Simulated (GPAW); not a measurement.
# HfC (Fm-3m) in GPAW: settings compared

One crystal, HfC, is run at these levels: M06-L+D4, TPSS; tasks: equation of state, band structure.

Program: GPAW 26.7.0. These are calculated values, not measurements. Logs are shortened: lines on timing, memory, paths and dates and some standing lists are left out, and cuts for length are marked. The log counts tension as positive stress, the text compression.

## 1. Starting point

It takes space group Fm-3m (No. 225, cubic). The conventional cell has a = 4.650 Å, b = 4.650 Å, c = 4.650 Å, α = 90.00°, β = 90.00°, γ = 90.00°. Hf (site symmetry m-3m) has 6 C at 2.33 Å as nearest neighbours. C (site symmetry m-3m) is surrounded by 6 Hf at 2.33 Å.

## 2. Equation of state, M06-L+D4

Input file run.py:

```python
from ase import Atoms
from ase.calculators.mixing import SumCalculator
from ase.eos import EquationOfState
from ase.io import Trajectory
from ase.units import GPa
from dftd4.ase import DFTD4
from gpaw import GPAW, PW

atoms = Atoms(['Hf', 'C'],
              cell=[[0.0, 2.325, 2.325],
                    [2.325, 0.0, 2.325],
                    [2.325, 2.325, 0.0]],
              scaled_positions=[[0.5, 0.5, 0.5],
                                [0.0, 0.0, 0.0]],
              pbc=True)

traj = Trajectory('eos.traj', 'w')
volumes, energies = [], []
for x in [0.94, 0.96, 0.98, 1.0, 1.02, 1.04, 1.06]:
    a = atoms.copy()
    a.set_cell(atoms.cell * x**(1 / 3), scale_atoms=True)
    calc = GPAW(mode=PW(800),
                xc='M06-L',
                kpts={'size': (8, 8, 8), 'gamma': True},
                occupations={'name': 'fermi-dirac', 'width': 0.05},
                nbands=18,
                convergence={'density': 1e-05, 'energy': 1e-05},
                maxiter=150,
                txt=f'eos-{x:.2f}.txt')
    a.calc = SumCalculator([calc, DFTD4(method='m06l')])
    energies.append(a.get_potential_energy())
    volumes.append(a.get_volume())
    p = -a.get_stress()[:3].mean() / GPa
    calc.write(f'eos-{x:.2f}.gpw')
    traj.write(a)
    print(f'{x:.2f} {volumes[-1]:10.4f} A^3 {energies[-1]:14.6f} eV {p:9.3f} GPa', flush=True)

v0, e0, B = EquationOfState(volumes, energies, eos='birchmurnaghan').fit()
print(f'V0 = {v0:.4f} A^3, E0 = {e0:.6f} eV, B0 = {B / GPa:.2f} GPa')
```

Potentials or basis: GPAW PAW data sets (gpaw-data 1.2.1), pw.

On the command line:

```bash
$ OMP_NUM_THREADS=1 python run.py
```

The log of the run:

```text
__  _  _
 | _ |_)|_||  |
 |__||  | ||/\| - 26.7.0

Input parameters:
  mode=PW(ecut=800.0),
  convergence={'density': 1e-05, 'energy': 1e-05},
  kpts=MonkhorstPack(size=(8, 8, 8), gamma=True),
  maxiter=150,
  nbands=18,
  occupations=Occupations(name='fermi-dirac', width=0.05),
  xc=XC(name='M06-L')

Diagonalizing LCAO Hamiltonian
Converting LCAO to pw mode

              Hf

       C

Atoms  # Å, Bohr magnetons
|   | symbol |        x |        y |        z |    initial magnetic moments |
|---|--------|----------|----------|----------|-----------------------------|
| 0 |     Hf | 2.277538 | 2.277538 | 2.277538 | ( 0.0000,  0.0000,  0.0000) |
| 1 |      C | 0.000000 | 0.000000 | 0.000000 | ( 0.0000,  0.0000,  0.0000) |

Unit cell  # Å
| periodic |        x |        y |        z |  lengths |    angles |
|----------|----------|----------|----------|----------|-----------|
|      yes | 0.000000 | 2.277538 | 2.277538 | 3.220925 | 60.000000 |
|      yes | 2.277538 | 0.000000 | 2.277538 | 3.220925 | 60.000000 |
|      yes | 2.277538 | 2.277538 | 0.000000 | 3.220925 | 60.000000 |

Number of symmetries: 48
Symmetry operations  # r_c * U_cc + t_c -> r_c
|    | kind |            matrix            |
|----|------|------------------------------|
|  0 |  σ   |  1, 0, 0,  1, 0,-1,  1,-1, 0 |
|  1 |  C2  |  1, 0, 0,  1,-1, 0,  1, 0,-1 |
|  2 |  E   |  1, 0, 0,  0, 1, 0,  0, 0, 1 |
|  3 |  σ   |  1, 0, 0,  0, 0, 1,  0, 1, 0 |
|  4 |  C4  |  1, 0,-1,  1, 0, 0,  1,-1, 0 |
|  5 |  S6  |  1, 0,-1,  1,-1, 0,  1, 0, 0 |
|  6 |  σ   |  1, 0,-1,  0, 1,-1,  0, 0,-1 |
|  7 |  C3  |  1, 0,-1,  0, 0,-1,  0, 1,-1 |
|  8 |  S6  |  1,-1, 0,  1, 0, 0,  1, 0,-1 |
|  9 |  C4  |  1,-1, 0,  1, 0,-1,  1, 0, 0 |
| 10 |  C3  |  1,-1, 0,  0,-1, 1,  0,-1, 0 |
| 11 |  σ   |  1,-1, 0,  0,-1, 0,  0,-1, 1 |
| 12 |  σ   |  0, 1, 0,  1, 0, 0,  0, 0, 1 |
| 13 |  C4  |  0, 1, 0,  0, 1,-1, -1, 1, 0 |
| 14 |  C3  |  0, 1, 0,  0, 0, 1,  1, 0, 0 |
| 15 |  S6  |  0, 1, 0, -1, 1, 0,  0, 1,-1 |
| 16 |  C2  |  0, 1,-1,  1, 0,-1,  0, 0,-1 |
| 17 |  σ   |  0, 1,-1,  0, 1, 0, -1, 1, 0 |
| 18 |  S4  |  0, 1,-1,  0, 0,-1,  1, 0,-1 |
| 19 |  C4  |  0, 1,-1, -1, 1, 0,  0, 1, 0 |
| 20 |  C3  |  0, 0, 1,  1, 0, 0,  0, 1, 0 |
| 21 |  σ   |  0, 0, 1,  0, 1, 0,  1, 0, 0 |
| 22 |  S6  |  0, 0, 1,  0,-1, 1, -1, 0, 1 |
| 23 |  C4  |  0, 0, 1, -1, 0, 1,  0,-1, 1 |
| 24 |  S4  |  0, 0,-1,  1, 0,-1,  0, 1,-1 |
| 25 |  C3  |  0, 0,-1,  0, 1,-1,  1, 0,-1 |
| 26 |  C2  |  0, 0,-1,  0,-1, 0, -1, 0, 0 |
| 27 |  S6  |  0, 0,-1, -1, 0, 0,  0,-1, 0 |
| 28 |  S4  |  0,-1, 1,  1,-1, 0,  0,-1, 0 |
| 29 |  C4  |  0,-1, 1,  0, 0, 1, -1, 0, 1 |
| 30 |  C2  |  0,-1, 1,  0,-1, 0,  1,-1, 0 |
| 31 |  σ   |  0,-1, 1, -1, 0, 1,  0, 0, 1 |
| 32 |  C3  |  0,-1, 0,  1,-1, 0,  0,-1, 1 |
| 33 |  S6  |  0,-1, 0,  0, 0,-1, -1, 0, 0 |
| 34 |  S4  |  0,-1, 0,  0,-1, 1,  1,-1, 0 |
| 35 |  C2  |  0,-1, 0, -1, 0, 0,  0, 0,-1 |
| 36 |  C2  | -1, 1, 0,  0, 1, 0,  0, 1,-1 |
| 37 |  S6  | -1, 1, 0,  0, 1,-1,  0, 1, 0 |
| 38 |  S4  | -1, 1, 0, -1, 0, 1, -1, 0, 0 |
| 39 |  C3  | -1, 1, 0, -1, 0, 0, -1, 0, 1 |
| 40 |  S6  | -1, 0, 1,  0, 0, 1,  0,-1, 1 |
| 41 |  C2  | -1, 0, 1,  0,-1, 1,  0, 0, 1 |
| 42 |  C3  | -1, 0, 1, -1, 1, 0, -1, 0, 0 |
| 43 |  S4  | -1, 0, 1, -1, 0, 0, -1, 1, 0 |
| 44 |  C2  | -1, 0, 0,  0, 0,-1,  0,-1, 0 |
| 45 |  i   | -1, 0, 0,  0,-1, 0,  0, 0,-1 |
| 46 |  σ   | -1, 0, 0, -1, 1, 0, -1, 0, 1 |
| 47 |  C2  | -1, 0, 0, -1, 0, 1, -1, 1, 0 |

BZ-sampling:
  Number of BZ points: 512
[... 79 lines left out ...]
      lmax: 2
    cutoffs:
      filter: 1.14  # [Å]
      core: 1.14  # [Å]
    projectors
    | kind |    occ | energy [eV] | rcut [Å] |
    |------|--------|-------------|----------|
    |   2s |  2.000 |     -13.751 |    0.635 |
    |   2p |  2.000 |      -5.284 |    0.635 |
    |    s |        |      13.461 |    0.635 |
    |    p |        |      21.927 |    0.635 |
    |    d |        |       0.000 |    0.635 |

    Using partial waves for C as LCAO basis

Reference energy: -410913.743391  # eV

eigensolver:
  PPCG
  Converge bands: occupied
  niter=2

density mixing:
  MSR1-Mixer
  Pratt-step length: 0.05
  Maximum mixing coefficient: 0.75
  Old densities: 10
  SVD Regularization: 0.005
  Good broyden scale: 1.0
  Trust region scale: 1.0
  Backstep threshold: 4.0
  History deletion threshold: 6.0
  Fourier metric: weight=20.0, sigma=0.015

occupation numbers:
  Fermi-Dirac:
    width: 0.0500  # eV

poisson solver:
  ecut: 6400.0  # eV

xc functional:
  name: M06-L with 2 nearest neighbor stencil

convergence criteria:
- Maximum integral of absolute [dens]ity change: 1e-05 electrons / valence electron
- Maximum [total energy] change in last 3 cyles: 1e-05 eV / valence electron
- Maximum integral of absolute [eigenst]ate change: 4e-08 eV^2 / valence electron
maximum number of iterations: 150

SCF iterations
|iter     | |      energy | eigst |  dens |
|---------|-|-------------|-------|-------|
|iter:   1| | -431.478773 | +4.24 |       |
|iter:   2| |  -33.335041 | +1.78 | -0.20 |
|iter:   3| |  -24.814839 | +0.22 | -0.69 |
|iter:   4| |  -25.396876 | -1.83 | -0.96 |
|iter:   5| |  -25.234663 | -1.27 | -1.00 |
|iter:   6| |  -25.393040 | -2.18 | -1.52 |
|iter:   7| |  -25.431613 | -1.80 | -1.59 |
|iter:   8| |  -25.420884 | -2.51 | -1.90 |
|iter:   9| |  -25.420509 | -3.51 | -2.04 |
|iter:  10| |  -25.422476 | -3.42 | -2.07 |
|iter:  11| |  -25.425134 | -4.23 | -2.13 |
|iter:  12| |  -25.428039 | -2.64 | -2.17 |
|iter:  13| |  -25.428958 | -3.20 | -2.55 |
|iter:  14| |  -25.429146 | -4.42 | -3.15 |
|iter:  15| |  -25.429169 | -5.31 | -3.59 |
|iter:  16| |  -25.429173c| -5.84 | -4.04 |
|iter:  17| |  -25.429174c| -6.26 | -4.36 |
|iter:  18| |  -25.429175c| -7.00 | -4.69 |
|iter:  19| |  -25.429175c| -7.53c| -5.08c|

Converged in 19 steps
Energy contributions relative to reference atoms: (reference = -410913.743391)

Energy contributions:
  Kinetic:          28.412961
  Coulomb:         -27.600176
  Zero:             -0.140111
  External:          0.000000
  Xc:              -26.100637
  Entropy:          -0.002424
  Spinorbit:         0.000000
  ----------------------------
  Free energy:     -25.430387
  Extrapolated:    -25.429175

dipole moment: (-9.055554, -9.055554, -9.055554)  # |e|*Ang

Fermi level: 11.641
Eigenvalues  # (at kpt = [0.000, 0.000, 0.000])
| band index |      eig [eV] | occ [0-2] |
|------------|---------------|-----------|
|          0 |       -49.939 |     2.000 |
|          1 |       -18.007 |     2.000 |
|          2 |       -18.007 |     2.000 |
|          3 |       -18.007 |     2.000 |
|          4 |        -1.655 |     2.000 |
|          5 |        12.767 |     0.000 |
|          6 |        12.767 |     0.000 |
|          7 |        12.767 |     0.000 |
|          8 |        13.401 |     0.000 |
|          9 |        13.401 |     0.000 |
|         10 |        13.401 |     0.000 |
|         11 |        15.980 |     0.000 |
|         12 |        15.980 |     0.000 |
|        ... |               |           |
|         17 |        37.705 |     0.000 |

No gap
No difference between direct/indirect transitions

Stress tensor  # eV/Ang^3
|         x |         y |         z |
|-----------|-----------|-----------|
| -0.096367 |  0.000000 |  0.000000 |
|  0.000000 | -0.096367 |  0.000000 |
|  0.000000 |  0.000000 | -0.096367 |

# Writing to eos-0.94.gpw (mode='')
```

stdout:

```text
0.94    23.6280 A^3     -25.522615 eV    14.751 GPa
0.96    24.1307 A^3     -25.559727 eV     8.259 GPa
0.98    24.6334 A^3     -25.577428 eV     2.422 GPa
1.00    25.1362 A^3     -25.577697 eV    -2.828 GPa
1.02    25.6389 A^3     -25.562247 eV    -7.550 GPa
1.04    26.1416 A^3     -25.532747 eV   -11.794 GPa
1.06    26.6443 A^3     -25.490563 eV   -15.611 GPa
V0 = 24.8902 A^3, E0 = -25.579623 eV, B0 = 260.36 GPa
```

eos-0.96.txt:

```text
SCF iterations
|iter     | |      energy | eigst |  dens |
|---------|-|-------------|-------|-------|
|iter:   1| | -415.620347 | +4.24 |       |
|iter:   2| |  -33.540775 | +1.73 | -0.22 |
|iter:   3| |  -24.875434 | +0.23 | -0.68 |
|iter:   4| |  -25.414226 | -1.82 | -0.95 |
|iter:   5| |  -25.244117 | -1.30 | -1.00 |
[... 47 lines left out ...]
|         11 |        15.635 |     0.000 |
|         12 |        15.635 |     0.000 |
|        ... |               |           |
|         17 |        36.983 |     0.000 |

No gap
No difference between direct/indirect transitions

Stress tensor  # eV/Ang^3
|         x |         y |         z |
|-----------|-----------|-----------|
| -0.055641 |  0.000000 |  0.000000 |
|  0.000000 | -0.055641 |  0.000000 |
|  0.000000 |  0.000000 | -0.055641 |

# Writing to eos-0.96.gpw (mode='')
```

Wall time 11 min (1 thread of Arm Neoverse V2, shared host); peak memory 0.87 GiB.

What came out:

```yaml
Equilibrium_volume: "12.44 Å³/atom (rough: see the caveat)"
Bulk_modulus: 260 GPa (rough)
```

Energy against volume, from the lowest point:
```csv
volume (Å³/atom),energy (meV/atom)
11.814,27.49
12.065,8.95
12.317,0.12
12.568,0.00
12.819,7.73
13.071,22.48
13.322,43.56
```

Caveat: the PAW data sets were made with another functional, which shifts forces and pressure a little. The run has no spin-orbit coupling, so splittings on Hf are missing.

## 3. Band structure, TPSS, spin-orbit coupling, no magnetisation

Input file run.py:

```python
import numpy as np
from ase.dft.bandgap import bandgap
from ase.io import read, write
from ase.units import GPa
from gpaw import GPAW, PW
from gpaw.spinorbit import soc_eigenstates

atoms = read('HfC.cif')

calc = GPAW(mode=PW(800),
            xc='MGGA_X_TPSS+MGGA_C_TPSS',
            kpts={'size': (8, 8, 8), 'gamma': True},
            occupations={'name': 'fermi-dirac', 'width': 0.05},
            nbands=18,
            convergence={'density': 1e-05, 'energy': 1e-05},
            eigensolver='davidson',
            maxiter=150,
            txt='gpaw.txt')
atoms.calc = calc
energy = atoms.get_potential_energy()
forces = atoms.get_forces()
stress = atoms.get_stress()
calc.write('gs.gpw')
write('result.traj', atoms)
print(f'Energy: {energy:.6f} eV')
print('Forces (eV/A):')
print(forces.round(4))
print('Stress (GPa):', (stress / GPa).round(3))
print('Fermi level:', round(calc.get_fermi_level(), 4), 'eV')
print(f'Gap: {bandgap(calc)[0]:.4f} eV, direct: {bandgap(calc, direct=True)[0]:.4f} eV')

path = atoms.cell.bandpath('GXWKGLUWLK,UX', npoints=60, eps=1e-4)
bs_calc = calc.fixed_density(kpts=path, symmetry='off', nbands=27,
                             convergence={'bands': 'CBM+6.0', 'eigenstates': 1e-6}, txt='bands.txt')
bs = bs_calc.band_structure()
bs.write('bs.json')
print(f'Gap on the path: {bandgap(bs_calc)[0]:.4f} eV')

soc = soc_eigenstates(bs_calc, theta=0, phi=0, ignore_xc_potential=True)
np.savetxt('soc_bands.dat', soc.eigenvalues(), fmt='%.4f')
mesh = soc_eigenstates('gs.gpw', theta=0, phi=0, ignore_xc_potential=True)
np.savetxt('soc_mesh.dat', mesh.eigenvalues(), fmt='%.4f')
print('Fermi level with spin-orbit coupling:', round(mesh.fermi_level, 4), 'eV')
```

Input file HfC.cif:

```cif
data_HfC
_cell_length_a 3.28804653
_cell_length_b 3.28804653
_cell_length_c 3.28804653
_cell_angle_alpha 60.00000000
_cell_angle_beta 60.00000000
_cell_angle_gamma 60.00000000
_space_group_name_H-M_alt 'P1'
_space_group_name_Hall 'P 1'
_space_group_IT_number 1
loop_
_space_group_symop_operation_xyz
'x,y,z'
loop_
_atom_site_label
_atom_site_type_symbol
_atom_site_symmetry_multiplicity
_atom_site_Wyckoff_symbol
_atom_site_fract_x
_atom_site_fract_y
_atom_site_fract_z
_atom_site_occupancy
Hf1 Hf 1 a 0.5000000000 0.5000000000 0.5000000000 1
C1 C 1 a 0.0000000000 0.0000000000 0.0000000000 1
```

Potentials or basis: GPAW PAW data sets (gpaw-data 1.2.1), pw.

On the command line:

```bash
$ OMP_NUM_THREADS=1 python run.py
```

Wall time 2 min (1 thread of Arm Neoverse V2, shared host); peak memory 0.39 GiB.

Results (log left out):

```
Free energy             : -13.1809 eV
Pressure                : 0.2 GPa
Band gap along the path : none (metal or under the smearing width)
```

Levels at the corners of the path, in eV from the Fermi level:
| point | band 14 | band 15 | band 16 | band 17 | band 18 | band 19 |
| --- | --- | --- | --- | --- | --- | --- |
| Γ | 1.13 | 1.13 | 1.13 | 1.29 | 1.29 | 1.29 |
| X | -1.81 | -0.20 | -0.20 | 0.20 | 0.20 | 5.44 |
| W | -2.96 | -2.38 | -2.38 | 3.68 | 3.68 | 3.73 |
| K | -2.69 | -1.55 | -1.55 | 1.60 | 1.60 | 5.71 |
| Γ | 1.13 | 1.13 | 1.13 | 1.29 | 1.29 | 1.29 |
| L | -3.00 | -2.92 | -2.92 | 5.28 | 5.28 | 5.30 |
| U | -2.69 | -1.55 | -1.55 | 1.60 | 1.60 | 5.71 |
| W | -2.96 | -2.38 | -2.38 | 3.68 | 3.68 | 3.73 |
| L | -3.00 | -2.92 | -2.92 | 5.28 | 5.28 | 5.30 |
| K | -2.69 | -1.55 | -1.55 | 1.60 | 1.60 | 5.71 |
| U | -2.69 | -1.55 | -1.55 | 1.60 | 1.60 | 5.71 |
| X | -1.81 | -0.20 | -0.20 | 0.20 | 0.20 | 5.44 |

Caveat: spin-orbit coupling was added after a scalar SCF, so levels and gaps hold it while energy, forces, pressure and moments don't; this program's spin-orbit splittings come out too wide for heavy elements; the PAW data sets were made with another functional, which shifts forces and pressure a little.
